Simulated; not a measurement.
**TiPd3: computed properties**

The calculation used DFT r2SCAN, scalar-relativistic, plane waves, PAW.

Settings: cutoff 500 eV, Γ-centred mesh 12×12×12 on the computed 4-atom cell, Gaussian smearing of 0.10 eV; no spin polarisation.

The structure is relaxed at this level of theory with its symmetry kept. Whether it is the stable form of this composition wasn't checked.

```cif
data_structure
_symmetry_space_group_name_H-M 'Pm-3m'
_symmetry_Int_Tables_number 221
_cell_length_a 3.8929
_cell_length_b 3.8929
_cell_length_c 3.8929
_cell_angle_alpha 90.000
_cell_angle_beta 90.000
_cell_angle_gamma 90.000
_cell_volume 59.00
loop_
_atom_site_label
_atom_site_type_symbol
_atom_site_symmetry_multiplicity
_atom_site_Wyckoff_symbol
_atom_site_fract_x
_atom_site_fract_y
_atom_site_fract_z
_atom_site_occupancy
Ti1 Ti 1 a 0.00000 0.00000 0.00000 1
Pd1 Pd 3 c 0.00000 0.50000 0.50000 1
```

```
Space group                                                       : Pm-3m (No. 221)
Volume per atom                                                   : 14.75 Å³
Formation energy from the elements' standard states (uncorrected) : -0.654 eV/atom
Generalised Kohn–Sham band gap                                    : none (metal)
Density of states at the Fermi level                              : 1.07 states/eV per cell
Löwdin character within 0.5 eV of the Fermi level                 : Ti 3d 73 %, Pd 4d 16 %, unprojected 10 %
Bulk modulus                                                      : 198 GPa
Its pressure derivative                                           : 5.0
Bader charges (e)                                                 : Ti (1 in the cell) 1.58, Pd (3 in the cell) -0.53
```

Cost: 6 runs of about 4.5 core-minutes in all, on Intel Xeon Platinum 8259CL (Skylake/Cascade Lake) (shared hosts).